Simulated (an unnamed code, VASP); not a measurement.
Na2S in VASP and in the unnamed code

The input INCAR:

```
PREC = Accurate ; ENCUT = 600
EDIFF = 1E-7 ; ISMEAR = 0
SIGMA = 0.02 ; LREAL = False
LASPH = True ; NELM = 100
ALGO = Normal ; ISIF = 3
LWAVE = False ; LCHARG = False
GGA = PS ; IBRION = 2
NSW = 100 ; EDIFFG = -0.005
```

The input KPOINTS:

```
Automatic mesh
0
Gamma
  8 8 8
```

POSCAR

```
Na2S
1.0
    0.0000000000      3.2630000000      3.2630000000
    3.2630000000      0.0000000000      3.2630000000
    3.2630000000      3.2630000000      0.0000000000
Na S
2 1
Direct
    0.2500000000      0.2500000000      0.2500000000
    0.7500000000      0.7500000000      0.7500000000
    0.0000000000      0.0000000000      0.0000000000
```

Input for the unnamed code:

```yaml
crystal:
  lattice:
    - [0.0, 3.263, 3.263]
    - [3.263, 0.0, 3.263]
    - [3.263, 3.263, 0.0]
  atoms:
    - { symbol: Na, position: [0.25, 0.25, 0.25] }
    - { symbol: Na, position: [0.75, 0.75, 0.75] }
    - { symbol: S, position: [0.0, 0.0, 0.0] }
basis:
  ecutwfc: 420
kpoints:
  mp_grid: { grid: [8, 8, 8] }
hamiltonian:
  xc: pbesol
scf:
  occupations: { method: gaussian, width: 0.02 }
output:
  forces: true
  stress: true
  eigenvalues: true
relax:
  adjacent_minimum: "off"
  f_tol: 0.005
  max_steps: 80
  cell: { stress_tol: 0.05 }
```

Alike in both runs: task relaxation of cell and atoms; functional PBEsol; k mesh 8 × 8 × 8; occupations gaussian, width 0.02 eV; no spin polarisation.

```csv
,VASP,unnamed code
version,VASP 6.6.1,unnamed code
potentials or method,"VASP PAW PBE potentials, release 64 (Na_pv, S)","scalar-relativistic, plane waves, PAW"
plane-wave cutoff (eV),600,420
valence electrons in the cell,20,24
```

VASP gave:

* gap on the k mesh at the Fermi level, each at its own relaxed structure (eV): 2.42
* relaxed volume (Å³/atom): 22.92
* relaxed cell length with the largest relative difference (Å): 4.599

Q: Which values does the unnamed code return?

A: gap on the k mesh at the Fermi level, each at its own relaxed structure (eV): 2.43; relaxed volume (Å³/atom): 22.90; relaxed cell length with the largest relative difference (Å): 4.597.

The two sets of potentials don't hold the same shells in valence.

Caveats: the PAW data sets were made with another functional, which shifts forces and pressure a little (VASP). PBEsol gaps usually lie below the measured ones, often by a third to a half. A k mesh can miss the band edges.
